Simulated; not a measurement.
**VO2 under changes of volume**

One of the cells (12.979 Å³/atom); the others are scaled copies at fixed shape and fractional positions:

```
V O
1.0
     2.93298    0.00000    0.00000
     1.13605    7.27144    0.00000
     1.28528   -0.00142    7.30289
V O
4 8
Cartesian
  2.5254 5.9537 3.5158
  4.0661 3.7692 5.9845
  1.2882 3.5008 1.3184
  2.8289 1.3164 3.7871
  2.5666 4.6100 6.9098
  3.9624 6.8791 2.6753
  2.7877 2.6600 0.3931
  1.3919 0.3909 4.6276
  1.2069 2.1534 2.7788
  2.6041 4.5153 2.1449
  2.7503 2.7547 5.1580
  4.1474 5.1166 4.5241
```

The cell comes from a database or a generator and needn't be the stable form of this composition.

| Item | Value |
| --- | --- |
| Program | unnamed code |
| Functional | PBE |
| Dispersion | D3(BJ) |
| Potentials or basis | built-in PAW |
| Cutoff | 420 eV (not typed: the program's choice for these potentials) |
| k mesh | 9 × 4 × 4 |
| Occupations | fermi-dirac, width 0.05 eV |
| Spin | collinear spin, ferromagnetic start |
| Starting moments | [2.0, 2.0, 2.0, 2.0, 0.0, 0.0, 0.0, 0.0, 0.0, 0.0, 0.0, 0.0] μB |

| volume (Å³/atom) | energy over the lowest point (meV/atom) | pressure (GPa) | largest force (eV/Å) |
| --- | --- | --- | --- |
| 12.200 | 0.00 | 1.5 | 1.052 |
| 12.460 | 0.93 | -2.5 | 0.865 |
| 12.719 | ? | ? | ? |
| 12.979 | 20.40 | -9.2 | 0.683 |
| 13.239 | 37.71 | -12.1 | 0.872 |
| 13.498 | 59.34 | -14.6 | 1.075 |
| 13.758 | 84.83 | -16.8 | 1.274 |

Question: What does the run at 12.719 Å³/atom give?

Answer: Energy over the lowest point 7.94 meV/atom; pressure -6.1 GPa; largest force 0.692 eV/Å.

Worked out: A Birch-Murnaghan fit of order 3 (a polynomial in V^(-2/3)) to the other rows has its minimum at 12.29 Å³/atom with B0 = V·E''(V) = 192 GPa and B' = 4.4 at fixed shape and positions, which overstates the stiffness. It gives 7.93 meV/atom at 12.719 Å³/atom, against the run's 7.94, and -dE/dV = -6.1 GPa, against -6.1.

Energies are extrapolated to zero smearing.

Caveats: pairwise dispersion overbinds metals, which lowers pressure and volume; forces of over 1 eV/Å show positions far from the minimum, so gaps and moduli don't describe the material at rest (some runs).

Time and hardware: 7 timed runs behind this (PBE+D3(BJ) single point; inputs of 12 atoms) needed 60 to 78 s of wall time each (median 72 s), on 2 threads of AMD EPYC 7B13 (Zen 3). Launch command: `dft run input.yaml --threads 2 --pin off --max-ram 5120MiB --backend cpu --events-out ev --progress --plain --runs-dir out`. The hosts were shared, so the times are rough. The program was a development build.
